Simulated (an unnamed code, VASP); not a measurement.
Two plane-wave programs on GaSe

Contents of INCAR:

```
SYSTEM = GaSe
  PREC = Accurate
  ENCUT = 520
  EDIFF = 1E-6
  ISMEAR = 0
  SIGMA = 0.02
  LREAL = .FALSE.
  LASPH = .TRUE.
  NELM = 100
  ALGO = Fast
  ISIF = 2
  LWAVE = .FALSE.
  LCHARG = .FALSE.
  GGA = PS
  NBANDS = 27
```

The input KPOINTS:

```
Automatic mesh
0
G
  9 9 9
  0 0 0
```

File POSCAR:

```
GaSe
1.0
    1.8870902652      1.0895120726      8.7046986292
   -1.8870902652      1.0895120726      8.7046986292
    0.0000000000     -2.1790241452      8.7046986292
Ga Se
2 2
Direct
    0.9531865600      0.9531865600      0.9531865600
    0.0464604800      0.0464604800      0.0464604800
    0.2423276300      0.2423276300      0.2423276300
    0.4240253300      0.4240253300      0.4240253300
```

Input for the unnamed code:

```yaml
crystal:
  lattice:
    - [1.8870902652, 1.0895120726, 8.7046986292]
    - [-1.8870902652, 1.0895120726, 8.7046986292]
    - [0.0, -2.1790241452, 8.7046986292]
  atoms:
    - { symbol: Ga, position: [0.95318656, 0.95318656, 0.95318656] }
    - { symbol: Ga, position: [0.04646048, 0.04646048, 0.04646048] }
    - { symbol: Se, position: [0.24232763, 0.24232763, 0.24232763] }
    - { symbol: Se, position: [0.42402533, 0.42402533, 0.42402533] }
basis:
  ecutwfc: 420
kpoints:
  mp_grid: { grid: [9, 9, 9] }
hamiltonian:
  xc: pbesol
scf:
  occupations: { method: gaussian, width: 0.02 }
  convergence: { dr2_threshold: "0.0001 eV" }
output:
  forces: true
  stress: true
  eigenvalues: true
```

Alike in both runs: task single point; functional PBEsol; k mesh 9 × 9 × 9; occupations gaussian, width 0.02 eV; no spin polarisation.

|  | VASP | unnamed code |
| --- | --- | --- |
| version | VASP 6.6.1 | unnamed code |
| potentials or method | VASP PAW PBE potentials, release 64 (Ga_d, Se) | scalar-relativistic, plane waves, PAW |
| plane-wave cutoff (eV) | 520 | 420 |
| valence electrons in the cell | 38 | 58 |

The unnamed code gave:

| Quantity | Value |
| --- | --- |
| gap on the k mesh at the Fermi level (eV) | 1.30 |
| least direct gap on the mesh (eV) | 1.32 |
| pressure (GPa) | -0.6 |
| largest component of the traceless stress (GPa) | 0.44 |
| rms of the force components (eV/Å) | 0.027 |

Task: What did VASP give for the same quantities?

Result: gap on the k mesh at the Fermi level (eV): 1.29; least direct gap on the mesh (eV): 1.31; pressure (GPa): -0.4; largest component of the traceless stress (GPa): 0.41; rms of the force components (eV/Å): 0.040.

Atom by atom the forces differ by 0.012 eV/Å (rms over components). The two sets of potentials don't hold the same shells in valence. The unnamed code warned: «force_scf_threshold_loose».

Caveats: the PAW data sets were made with another functional, which shifts forces and pressure a little (VASP); an odd mesh through Γ misses points on the zone boundary, where band edges often lie. As with any semilocal functional, this PBEsol gap is likely too small.
